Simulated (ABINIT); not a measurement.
The system is TiO.

```
CELL_PARAMETERS angstrom
3.03100 0.00000 0.00000
-1.51550 2.62492 0.00000
0.00000 0.00000 3.23770
ATOMIC_POSITIONS crystal
Ti 0.66667 0.33333 0.00000
O 0.00000 0.00000 0.50000
```

* Program: ABINIT 10.8.3 (patched build)
* Task: relaxation of cell and atoms
* Functional: LDA
* Potentials or basis: JTH PAW LDA v2.0
* Cutoff: 626 eV
* k mesh: 10 × 10 × 8
* Occupations: fermi-dirac, width 0.05 eV
* Spin: no spin polarisation

At the start: pressure -44.9 GPa; volume 12.88 Å³/atom.

Task: How do energy, volume and symmetry change on relaxing?

Result: Over 9 steps the energy falls by 755.7 meV/atom and the volume is 9.16 Å³/atom (-28.8 %); space group P-6m2 (No. 187, to 0.05 Å).

The path:
| step | energy change (eV) | largest force (eV/Å) | pressure (GPa) | volume (Å³) |
| --- | --- | --- | --- | --- |
| 1 | 0.0000 | 0.0000 | -44.88 | 25.76 |
| 2 | -0.9210 | 0.0000 | -36.25 | 22.38 |
| 3 | -0.9964 | 0.0000 | 66.78 | 15.56 |
| 4 | -1.4749 | 0.0000 | -11.78 | 19.18 |
| 5 | -1.5096 | 0.0000 | -2.56 | 18.49 |
| 6 | -1.5113 | 0.0000 | 0.30 | 18.31 |
| 7 | -1.5113 | 0.0000 | 0.10 | 18.32 |
| 8 | -1.5114 | 0.0000 | -0.02 | 18.33 |
| 9 | -1.5114 | 0.0000 | 0.00 | 18.33 |

Final structure:
```
CELL_PARAMETERS angstrom
2.76656 0.00000 0.00000
-1.38328 2.39591 0.00000
0.00000 0.00000 2.76529
ATOMIC_POSITIONS crystal
Ti 0.66667 0.33333 0.00000
O 0.00000 0.00000 0.50000
```

Caveat: the volume moved by over 15 %.

Time and hardware: the LDA cell relaxation behind this (2 atoms in its input) took 7 min of wall time on one thread of Arm Neoverse N1. The command was `abinit run.abi > log 2>&1`. The host was shared with other jobs, which can slow a run.
